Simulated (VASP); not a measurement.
# FeO: convergence, surface energy

FeO, slab, 8 atoms in the cell. RPBE; PAW potentials Fe, O (PBE set). VASP 6.6.1.

Wanted: surface energy, atoms not relaxed within 0.02 J/m²; face levels within 0.04 eV.

Crystal: FeO, Fm-3m; Face: (1 0 0); Atomic planes: 4; Starting cell: bulk cell relaxed first with the same functional.

Face levels: vacuum level at each face, counted from the Fermi level.

The series start from vacuum (Å): 12; k spacing (1/Å): 0.25; Smearing SIGMA (eV): 0.1; Cutoff ENCUT (eV): 525; LREAL: .FALSE.; ALGO: Normal; atomic planes: 4. Each series keeps the choices made before it, and each single choice may use up half of a tolerance. Times cover all steps of a run.

## Vacuum (Å)

| Vacuum (Å) | Surface energy, atoms not relaxed (J/m²) | Face levels, largest deviation (eV) | Time (s) |
|---|---|---|---|
| 7 | 0.518 | 0.053 | 180 |
| 9 | 0.518 | 0.010 | 211 |
| 12 | 0.518 | 0.001 | 306 |
| 20 (reference) | 0.518 | 0.000 | 428 |

Chosen: 9, the loosest value from which every tighter one stays within half of the tolerance.

## k spacing (1/Å)

| k spacing (1/Å) | Surface energy, atoms not relaxed (J/m²) | Face levels, largest deviation (eV) | Time (s) |
|---|---|---|---|
| 0.45 | 0.524 | 0.097 | 118 |
| 0.35 | 0.514 | 0.075 | 172 |
| 0.25 | 0.518 | 0.022 | 211 |
| 0.12 (reference) | 0.520 | 0.000 | 610 |

Chosen: 0.12; the next looser run is off by more than half of the tolerance, so convergence isn't shown beyond this value.

## Smearing SIGMA (eV)

| Smearing SIGMA (eV) | Surface energy, atoms not relaxed (J/m²) | Face levels, largest deviation (eV) |
|---|---|---|
| 0.3 | 0.522 | 0.063 |
| 0.2 | 0.520 | 0.038 |
| 0.1 | 0.520 | 0.013 |
| 0.05 (reference) | 0.520 | 0.000 |

Chosen: 0.1.

These runs use the 18 × 18 × 1 mesh, and narrower widths need denser meshes.

## Cutoff ENCUT (eV)

| Cutoff ENCUT (eV) | Surface energy, atoms not relaxed (J/m²) | Face levels, largest deviation (eV) |
|---|---|---|
| 400 | 0.520 | 0.001 |
| 460 | 0.520 | 0.000 |
| 525 | 0.520 | 0.001 |
| 725 (reference) | 0.521 | 0.000 |

Chosen: 400.

## All choices together

| Input | Surface energy, atoms not relaxed (J/m²) | Face levels, largest deviation (eV) |
|---|---|---|
| program defaults, 7 A of vacuum, k spacing 0.5 1/A (naive) | 0.514 | 0.166 |
| chosen settings | 0.520 | 0.029 |
| reference settings throughout | 0.520 | 0.000 |

The chosen settings stay within the tolerance of the reference run, but the reference itself isn't shown to be converged in: k spacing (1/Å), atomic planes.

Values of the reference run: Face levels: 2.967, 2.967 eV.

## The input

INCAR.step1:
```
SYSTEM = FeO
PREC = Accurate
ENCUT = 400
EDIFF = 1E-6
ISMEAR = 1
SIGMA = 0.1
LREAL = .FALSE.
LASPH = .TRUE.
ALGO = Normal
NELM = 120
LWAVE = .FALSE.
LCHARG = .FALSE.
GGA = RP
KPAR = 4
ISPIN = 2
MAGMOM = 3 0
LMAXMIX = 4
LORBIT = 11
```

INCAR.step2, as INCAR.step1 but for:
```
- EDIFF = 1E-6
- MAGMOM = 3 0
+ EDIFF = 1E-7
+ MAGMOM = 3 3 3 3 0 0 0 0
+ LVHAR = .TRUE.
+ LVACPOTAV = .TRUE.
+ LDIPOL = .TRUE.
+ IDIPOL = 3
+ DIPOL = 0.5 0.5 0.5
+ AMIN = 0.01
```

KPOINTS.step1:
```
Automatic mesh
0
Gamma
  18 18 25
  0 0 0
```

KPOINTS.step2:
```
Automatic mesh
0
Gamma
  18 18 1
  0 0 0
```

POSCAR.step1:
```
FeO
1.0
    3.0769196636      0.0000000000      0.0000000000
    0.0000000000      3.0769196636      0.0000000000
    1.5384598319      1.5384598319      2.1757107594
Fe O
1 1
Direct
    0.0000000000      0.0000000000      0.0000000000
    0.5000000000      0.5000000000      0.0000000000
```

POSCAR.step2:
```
FeO
1.0
    3.0769196636      0.0000000000      0.0000000000
    0.0000000000      3.0769196636      0.0000000000
    0.0000000000      0.0000000000     15.5271322787
Fe O
4 4
Direct
    0.2500000000      0.2500000000      0.2898152678
    0.7500000000      0.7500000000      0.4299384226
    0.2500000000      0.2500000000      0.5700615774
    0.7500000001      0.7500000001      0.7101847322
    0.7500000000      0.7500000000      0.2898152678
    0.2500000000      0.2500000000      0.4299384226
    0.7500000000      0.7500000000      0.5700615774
    0.2500000001      0.2500000001      0.7101847322
```

Commands (each step's output is kept before the next begins):
```
cat potpaw_PBE.64/Fe/POTCAR potpaw_PBE.64/O/POTCAR > POTCAR
cp INCAR.step1 INCAR
cp KPOINTS.step1 KPOINTS
cp POSCAR.step1 POSCAR
mpirun -np 4 vasp_std > vasp.out
rm WAVECAR CHG
cp INCAR.step2 INCAR
cp KPOINTS.step2 KPOINTS
cp POSCAR.step2 POSCAR
mpirun -np 4 vasp_std > vasp.out
```

Limits: The atoms keep their starting positions, so the number serves for convergence, not as the relaxed result; the moments start parallel, and no other order was tried.

The chosen input took VASP 6.6.1 380 s on 4 cores (Intel Xeon Platinum 8259CL @ 2.50GHz (Skylake/Cascade Lake)), a shared host.
